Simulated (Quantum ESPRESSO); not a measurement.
Li2O:

```xyz
3
Lattice="0.0000 2.3269 2.3269 2.3269 0.0000 2.3269 2.3269 2.3269 0.0000" Properties=species:S:1:pos:R:3 pbc="T T T"
O     0.0000    0.0000    0.0000
Li    1.1634    1.1634    1.1634
Li    3.4903    3.4903    3.4903
```

The cell comes from a database or a generator and needn't be the stable form of this composition.

- Program: Quantum ESPRESSO 7.5
- Task: single point
- Functional: PBE
- Potentials or basis: SSSP 1.3 efficiency PBE
- Cutoff: 748 eV
- Density cutoff: 5987 eV
- k mesh: 10 × 10 × 10
- Occupations: fermi-dirac, width 0.05 eV
- Spin: no spin polarisation

On this cell: pressure -1.5 GPa; largest force zero by symmetry; band gap on the k mesh 4.94 eV, indirect (least direct gap 5.10 eV).

The same run follows on a disturbed copy (atoms moved at random, drawn with an rms of 0.05 Å):

```
O Li
1.0
     0.00000    2.32685    2.32685
     2.32685    0.00000    2.32685
     2.32685    2.32685    0.00000
O Li
1 2
Direct
  0.98517 0.00708 0.01581
  0.25708 0.23474 0.27505
  0.75130 0.73998 0.75352
```

Q: What does the disturbed cell give?

A: The energy moves by +6.2 meV/atom; pressure -1.2 GPa; largest force 0.305 eV/Å; band gap on the k mesh 4.87 eV, indirect (least direct gap 5.03 eV).

Forces on the atoms (eV/Å):
```
O   -0.227  0.188  0.007
Li  -0.011 -0.304 -0.019
Li   0.238  0.116  0.012
```

Stress tensor (GPa, compression positive):
```
-1.29 -0.22  0.07
-0.22 -1.15  0.04
 0.07  0.04 -1.27
```

A k mesh can miss the band edges.

Of two timed runs behind this (PBE single point; inputs of 3 atoms), the shorter took 13 s of wall time and the longer 2 min, on one thread of Arm Neoverse V1. Launch command: `OMP_NUM_THREADS=1 pw.x -in pw.in > pw.out`. The hosts were shared, so the times are rough.
